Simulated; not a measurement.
# BaSnS3: field gradients at two levels of theory

Cell: a computed structure from the Materials Project (it need not be an observed phase), atoms as given.

Space group Pnma (No. 62); a = 8.6085, b = 3.9602, c = 14.6978 Å.

| site | Wyckoff | site symmetry | x | y | z |
| --- | --- | --- | --- | --- | --- |
| Ba | 4c | .m. | 0.0765 | 0.7500 | 0.1739 |
| Sn | 4c | .m. | 0.1672 | 0.2500 | 0.4436 |
| S9 | 4c | .m. | 0.1633 | 0.2500 | 0.0023 |
| S11 | 4c | .m. | 0.5275 | 0.2500 | 0.9002 |
| S14 | 4c | .m. | 0.7874 | 0.2500 | 0.2079 |

One atom of each set is listed.

First run. Method: Kohn–Sham DFT, PBE, plane waves and PAW, scalar-relativistic, 420 eV cutoff, Γ-centred 4×7×2 k-points, Fermi–Dirac smearing 0.02 eV.

```tsv
site	V_zz (10²¹ V/m²)	η
Ba	-7.59	0.20
Sn	-8.82	0.50
S9	-10.84	0.81
S11	-5.81	0.11
S14	13.17	0.33
```

Second run. The same atoms and settings, except that the functional is r2SCAN and the cutoff is 500 eV.

Question: Given the first result, estimate the second.

Answer: 

```
site    V_zz     η  change of V_zz
  Ba   -7.81  0.20           -0.22
  Sn   -8.96  0.49           -0.14
  S9  -10.83  0.84           +0.01
 S11   -5.91  0.13           -0.10
 S14   13.16  0.33           -0.01
```

The largest change of V_zz is on Ba, from -7.59 to -7.81. In per cent, |V_zz| changes by +3 on Ba, +2 on Sn, 0 to +2 on S (all sites that start above 0.5). Isomer shifts (Sn against SnO₂, from the density at the nucleus and a line fitted to measured compounds for each functional; the lines scatter by about 0.1 mm/s, so smaller changes between functionals mean little): Sn 1.15 → 1.14 mm/s.

For the first run: The largest force is 0.3 eV/Å, so the atoms aren't at the calculated equilibrium and relaxing them would move these values. Without spin–orbit coupling (the program notes it for Ba and Sn) the gradients can shift by some per cent, and by up to a factor of two, as the program warns.
For the second run: Without spin–orbit coupling (the program notes it for Ba and Sn) the gradients can shift by some per cent, and by up to a factor of two, as the program warns. With these PAW files V_zz is typically within 2 to 3 % of all-electron values, but misses above 10 % occur on Sn.

Of two timed runs behind this (inputs of 20 atoms), the shorter took 2.2 min of wall time and the longer 4.2 min, on one thread of Arm Neoverse V1. Launch command: `dft run input.yaml --threads 1 --pin off --max-ram 2560MiB --backend cpu --events-out ev --progress --plain --runs-dir out`. The hosts were shared with other jobs. The program was a development build.
